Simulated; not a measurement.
# BiO under changes of volume

One of the cells (21.630 Å³/atom); the others are scaled copies at fixed shape and fractional positions:

```
Bi O
1.0
     1.99990    1.15464    3.12233
    -1.99990    1.15464    3.12233
     0.00000   -2.30928    3.12233
Bi O
1 1
Direct
  0.00727 0.00727 0.00727
  0.26773 0.26773 0.26773
```

The cell comes from a database or a generator and needn't be the stable form of this composition.

| Quantity | Value |
| --- | --- |
| Program | unnamed code |
| Functional | PBEsol |
| Potentials or basis | all-electron LAPW, scalar-relativistic |
| Cutoff | 295 eV (chosen from the basis error) |
| Basis error allowed | 0.001 eV/atom |
| k mesh | 8 × 8 × 8 |
| Occupations | fermi-dirac, width 0.05 eV |
| Spin | no spin polarisation |

```csv
volume (Å³/atom),energy over the lowest point (meV/atom),pressure (GPa),largest force (eV/Å)
20.332,3.78,2.4,0.006
20.765,0.00,0.4,0.016
21.197,1.25,-1.3,0.026
21.630,7.01,-2.9,0.035
22.063,16.77,-4.3,0.043
22.495,?,?,?
22.928,46.69,-6.7,0.057
```

What does the run at 22.495 Å³/atom give?

Energy over the lowest point 30.13 meV/atom; pressure -5.6 GPa; largest force 0.050 eV/Å.

Worked out: A Birch-Murnaghan fit of order 3 (a polynomial in V^(-2/3)) to the other rows has its minimum at 20.87 Å³/atom with B0 = V·E''(V) = 87 GPa and B' = 4.4 at fixed shape and positions, which overstates the stiffness. It gives 30.11 meV/atom at 22.495 Å³/atom, against the run's 30.13, and -dE/dV = -5.6 GPa, against -5.6.

Energies are extrapolated to zero smearing.

Caveats: an odd number of electrons without spin polarisation forces a metal; a magnetic or distorted state may lie lower.

The runs don't all hold the same shells in valence.

Run times: 7 timed runs behind this (PBEsol single point; inputs of 2 atoms) took 64 to 80 s of wall time each (median 77 s), on one thread of Arm Neoverse N1. Launch command: `dft run input.yaml --threads 1 --pin off --max-ram 3072MiB --backend cpu --events-out ev --progress --plain --runs-dir out`. The hosts were shared with other jobs. The program was a development build.
